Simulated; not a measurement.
## HfPd: what changed settings do

The reference input for the program (plane-wave DFT with PAW):

```yaml
crystal:
  lattice:
    - [3.30558441, 0.0, 0.0]
    - [0.0, 3.30558441, 0.0]
    - [0.0, 0.0, 3.30558441]
  atoms:
    - { symbol: Hf, position: [0.0, 0.0, 0.0] }
    - { symbol: Pd, position: [0.5, 0.5, 0.5] }
basis:
  ecutwfc: 420
kpoints:
  mp_grid: { grid: [4, 4, 4] }
hamiltonian:
  xc: pbe
scf:
  occupations: { method: gaussian, width: 0.1 }
output:
  forces: true
  stress: true
  eigenvalues: true
```

Command:

```bash
dft run input.yaml --threads 1 --pin off --max-ram 1331MiB --backend cpu --events-out ev --progress --plain --runs-dir out
```

The run converges in 6 SCF iterations on 10 irreducible k-points: pressure 2.48 GPa, no gap.

Settings here are deliberately varied, not converged. Each trial's input is given as a difference from the reference's; energies are extrapolated to zero smearing where there is one, and pressure is positive in compression.

Trial 1:

```diff
 basis:
-  ecutwfc: 420
+  ecutwfc: 630
 kpoints:
-  mp_grid: { grid: [4, 4, 4] }
+  mp_grid: { grid: [2, 2, 2], shift: [0, 0, 0.5] }
```

What does the program give?

The run converges in 8 SCF iterations on 3 irreducible k-points: energy 33.1 meV per atom below the reference, pressure 4.47 GPa, no gap. It warns that the mesh lowers the symmetry.

Trial 2 (one atom moved):

```diff
 crystal:
   atoms:
-    - { symbol: Pd, position: [0.5, 0.5, 0.5] }
+    - { symbol: Pd, position: [0.5, 0.5151259184, 0.5] }
 scf:
-  occupations: { method: gaussian, width: 0.1 }
+  occupations: { method: cold, width: 0.16 }
+  max_iter: 300
```

How does this run end?

The run converges in 7 SCF iterations on 18 irreducible k-points: energy 0.95 meV per atom above the reference, pressure 2.51 GPa, largest force 0.144 eV/Å, no gap.

Trial 3:

```diff
 crystal:
   atoms:
-    - { symbol: Hf, position: [0.0, 0.0, 0.0] }
-    - { symbol: Pd, position: [0.5, 0.5, 0.5] }
+    - { symbol: Hf, position: [0.809, 0.72, 0.402] }
+    - { symbol: Pd, position: [1.309, 1.22, 0.902] }
 basis:
-  ecutwfc: 420
+  xc_grid: 4
 kpoints:
-  mp_grid: { grid: [4, 4, 4] }
+  mp_grid: { grid: [2, 2, 2] }
 scf:
-  occupations: { method: gaussian, width: 0.1 }
+  occupations: { method: tetrahedron }
+  n_extra_bands: 2000
+  max_iter: 300
```

What happens?

The program refuses the input:

```text
Error: inconsistent input (scf.n_extra_bands, basis.ecutwfc, kpoints): n_bands = 2022 exceeds the smallest per-k basis n_pw = 672 (k-point 3, counted from 0 among those solved) — raise basis.ecutwfc or lower scf.n_extra_bands
```

Next try, with these keys changed back:

```diff
 scf:
-  n_extra_bands: 2000
```

The run converges in 8 SCF iterations on 4 irreducible k-points: energy 96.2 meV per atom above the reference, pressure -0.26 GPa, no gap. It warns that the printed bands weren't solved further after the SCF; that forces and stress under tetrahedra may miss the energy's slope.

Timing: 4 of the runs behind this (PBE single point; inputs of 2 atoms) took 2 to 3.7 s of wall time each, on one thread (processor not recorded). The program was a development build.
